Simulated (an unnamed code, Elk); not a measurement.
What spin–orbit coupling does to the bands of Ti₂O

```
Ti O
1.0
     2.91940    0.00000    0.00000
    -1.45970    2.52827    0.00000
     0.00000    0.00000    4.71300
Ti O
2 1
Direct
  0.66667 0.33333 0.27874
  0.33333 0.66667 0.72126
  0.00000 0.00000 0.00000
```

Atoms are numbered in the order listed.

Conventional cell: a = 2.919 Å, b = 2.919 Å, c = 4.713 Å, α = 90.00°, β = 90.00°, γ = 120.00°. Ti (atom 1) has 3 O at 2.14 Å as nearest neighbours. Around O (atom 3) lie 6 Ti at 2.14 Å.

The cell comes from COD entry 1532773, which wasn't checked; take it as a given geometry.

Methods: DFT, PBE, all-electron APW+lo, Dirac cores, scalar-relativistic bands (Elk 11.2.3 with local patches); DFT, PBE, all-electron APW+lo, Dirac cores, scalar-relativistic bands with second-variational spin-orbit coupling (Elk 11.2.3 with local patches).

Numerical set-up: a Γ-centred 11×11×6 k mesh, Fermi–Dirac smearing of 0.0816 eV, R·Kmax = 8 on the mean sphere radius, lmax = 10, no spin polarisation; the unnamed code's LAPW agrees with Elk's plain run of this crystal in finding no gap (where the two part, Elk's levels and gaps are left out).

Levels between -4 and 3 eV, each run counted from its own valence-band top where it has a gap, else its Fermi level. Scalar levels are listed once for both spins; with the coupling every spinor state is counted. Levels near the edges of the range can cross them.

Task: At Γ (0.000, 0.000, 0.000) the scalar-relativistic levels are -3.74, -0.46, 0.37, 0.44 (×2), 0.93 (×2), 1.36 (×2). What are they with spin–orbit coupling?

Result: -3.74 (×2), -0.46 (×2), 0.36 (×2), 0.43 (×2), 0.45 (×2), 0.91 (×2), 0.94 (×2), 1.36 (×4).

Task: At M (0.500, 0.000, 0.000) the scalar-relativistic levels are -2.84, -1.41, -0.49, 1.23, 1.67, 2.97. What are they with spin–orbit coupling?

Result: -2.84 (×2), -1.41 (×2), -0.49 (×2), 1.23 (×2), 1.67 (×2), 2.96 (×2).

Task: At L (0.500, 0.000, 0.500) the scalar-relativistic levels are -1.62, -1.44, -0.66, -0.43, 0.80, 2.94. What are they with spin–orbit coupling?

Result: -1.62 (×2), -1.44 (×2), -0.66 (×2), -0.43 (×2), 0.80 (×2), 2.94 (×2).

Wall-clock, with 3 atoms in the input: unnamed code, 51 s, on one thread (processor not recorded). Time covers all that its run computed. The unnamed code was a development build.
